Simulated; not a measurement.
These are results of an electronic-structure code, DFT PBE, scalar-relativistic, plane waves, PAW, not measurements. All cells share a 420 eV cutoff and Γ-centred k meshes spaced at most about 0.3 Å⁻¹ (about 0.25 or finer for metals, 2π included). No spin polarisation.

Temperature and zero-point effects are left out.

Two forms of Li₃In₂ were relaxed alike.

A.

```
Li In
1.0
     5.12937    0.00000    0.00000
     0.00000    5.12937    0.00000
     0.00000    0.00000    5.12937
Li In
3 2
Direct
  0.00000 0.50000 0.50000
  0.50000 0.00000 0.50000
  0.50000 0.50000 0.00000
  0.00000 0.00000 0.00000
  0.50000 0.50000 0.50000
```

B.

```
Li In
1.0
     2.38436    1.37661    4.88733
    -2.38436    1.37661    4.88733
     0.00000   -2.75323    4.88733
Li In
3 2
Direct
  0.00000 0.00000 0.00000
  0.40438 0.40438 0.40438
  0.59562 0.59562 0.59562
  0.79156 0.79156 0.79156
  0.20844 0.20844 0.20844
```

Question: Which would you expect to be lower, and how large is the difference?

Answer: B is lower, by 0.47 eV/atom. A has space group Pm-3m (No. 221), 27.0 Å³/atom and no gap on its mesh; B has Li and In ordered on bcc sites, space group R-3m (No. 166), 19.3 Å³/atom and no gap. Counting all near atoms (those within 1.25 times the shortest distance at each site; a plus sign parts nearer from farther groups; a slash parts the counts of unlike sites), A has Li 2, In 6/12+8 and B has Li 14/8+6, In 14. The denser one is the lower, and pressure would at first widen the difference. In A, around Li lie 2 In at 2.56 Å, 4 In at 3.63 Å and 8 Li at 3.63 Å; around In on its first site lie 12 Li at 3.63 Å; around In on its second site lie 6 Li at 2.56 Å. In B, Li on a site of symmetry -3m is surrounded by 6 Li at 2.94 Å, 2 In at 3.06 Å and 6 In at 3.31 Å; around Li on a site of symmetry 3m lie 4 Li at 2.80–2.94 Å, 4 In at 2.86–2.87 Å, 3 In at 3.41 Å and 3 Li at 3.45 Å; In has 4 Li at 2.86–2.87 Å, 3 In at 3.01 Å, 1 Li at 3.06 Å and 6 Li at 3.31–3.41 Å. Origin: A, invented; B, reached from a cell as deposited in COD, among other starts.

Cells relaxed within their symmetry can be saddle points.
